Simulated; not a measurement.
**LaScSb under changes of volume**

One of the cells (28.954 Å³/atom); the others are scaled copies at fixed shape and fractional positions:

```
La Sb Sc
1.0
    -2.27754    2.27754    8.37270
     2.27754   -2.27754    8.37270
     2.27754    2.27754   -8.37270
La Sb Sc
2 2 2
Direct
  0.17473 0.17473 0.00000
  0.82527 0.82527 0.00000
  0.37629 0.37629 0.00000
  0.62371 0.62371 0.00000
  0.50000 0.00000 0.50000
  0.00000 0.50000 0.50000
```

The cell comes from a database or a generator and needn't be the stable form of this composition.

| Quantity | Value |
| --- | --- |
| Program | unnamed code |
| Functional | PBE |
| Potentials or basis | built-in PAW |
| Cutoff | 420 eV (not typed: the program's choice for these potentials) |
| k mesh | 8 × 8 × 8 |
| Occupations | fermi-dirac, width 0.05 eV |
| Spin | no spin polarisation |

```csv
volume (Å³/atom),energy over the lowest point (meV/atom),pressure (GPa),largest force (eV/Å)
27.217,18.08,4.0,0.029
27.796,6.75,2.4,0.057
28.375,?,?,?
28.954,0.00,-0.4,0.105
29.533,3.56,-1.5,0.127
30.112,11.14,-2.6,0.147
30.691,22.33,-3.5,0.166
```

Q: What does the run at 28.375 Å³/atom give?

A: Energy over the lowest point 0.90 meV/atom; pressure 0.9 GPa; largest force 0.082 eV/Å.

Worked out: A Birch-Murnaghan fit of order 3 (a polynomial in V^(-2/3)) to the other rows has its minimum at 28.77 Å³/atom with B0 = V·E''(V) = 63 GPa and B' = 4.2 at fixed shape and positions, which overstates the stiffness. It gives 0.90 meV/atom at 28.375 Å³/atom, against the run's 0.90, and -dE/dV = 0.9 GPa, against 0.9.

Energies are extrapolated to zero smearing.

Run times: 7 timed runs behind this (PBE single point; inputs of 6 atoms) needed 12 to 15 s of wall time each (median 12 s), on 2 threads of AMD EPYC 7B13 (Zen 3). Launch command: `dft run input.yaml --threads 2 --pin off --max-ram 5120MiB --backend cpu --events-out ev --progress --plain --runs-dir out`. The hosts were shared, and the program was a development build.
